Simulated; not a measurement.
## Local coordination and C_Q of ¹⁷O

Method: Kohn–Sham DFT, r2SCAN, plane waves and PAW, scalar-relativistic, 500 eV cutoff. Q = -25.58 mb (Pyykkö 2018), I = 5/2. The cells come from the COD and the Materials Project (computed, not necessarily observed phases), with the atoms as given or relaxed (PBE, cell held). Calculated pressures reach 3 GPa in size and forces 0.4 eV/Å in them. Spin–orbit coupling is left out, which moves gradients at and beside heavy atoms (Ba, Bi) by some per cent and at some sites by far more. At most two sites a crystal are listed; metals, magnetic cells and gradients under 0.03 × 10²¹ V/m² (0.12 where the gap is under 1 eV) that symmetry doesn't force to zero are left out, and those under about 0.1 are uncertain even in sign.

| crystal | space group | first shell of O | C_Q (MHz) | η |
| --- | --- | --- | --- | --- |
| K2Se2O7 | C2/c | 1 Se at 1.63 Å; also 3 K at 2.78–3.14 Å | -11.2 | 0.15 |
| K2Se2O7 | C2/c | 1 Se at 1.62 Å; also 2 K at 2.83–2.89 Å | -11.3 | 0.17 |
| VBiO4 | I4_1/a | 1 V at 1.73 Å; also 2 Bi at 2.44–2.49 Å | ? | ? |
| BaTiO3 | P4mm | 2 Ti at 1.85–2.17 Å, angle 180°; also 4 Ba at 2.83 Å | -1.22 | 0.00 |
| BaTiO3 | P4mm | 2 Ti at 2.00 Å, angle 173°; also 4 Ba at 2.79–2.88 Å | -1.95 | 0.02 |
| InSbO4 | P2_1/c | 1 Sb at 1.95 Å, 2 In at 2.09–2.19 Å; also 1 In at 3.16 Å | 6.03 | 0.87 |
| InSbO4 | P2_1/c | 2 Sb at 1.98–2.01 Å, 1 In at 2.37 Å | -7.23 | 0.96 |
| CaO | Fm-3m | 6 Ca at 2.41 Å | ? | ? |

Task: Estimate the withheld values.

Result: VBiO4 (1 V at 1.73 Å; also 2 Bi at 2.44–2.49 Å): C_Q = 2.54 MHz, η = 0.45; CaO (6 Ca at 2.41 Å): C_Q = 0 MHz, η = –.

By the number of first neighbours, |C_Q| spans 2.5 to 11 MHz with 1, 1.2 to 2.0 MHz with 2, 6.0 to 7.2 MHz with 3.

Where η is near 1 the sign of C_Q means little.

Run times: 5 timed runs behind this (inputs of 2 to 24 atoms) took 6.2 s to 1.8 min of wall time each (median 81 s), on 1 to 2 threads of Arm Neoverse N1 or Arm Neoverse V1. Launch command of the longest: `dft run input.yaml --threads 2 --pin off --max-ram 5120MiB --backend cpu --events-out ev --progress --plain --runs-dir out`. The hosts were shared, and the program was a development build.
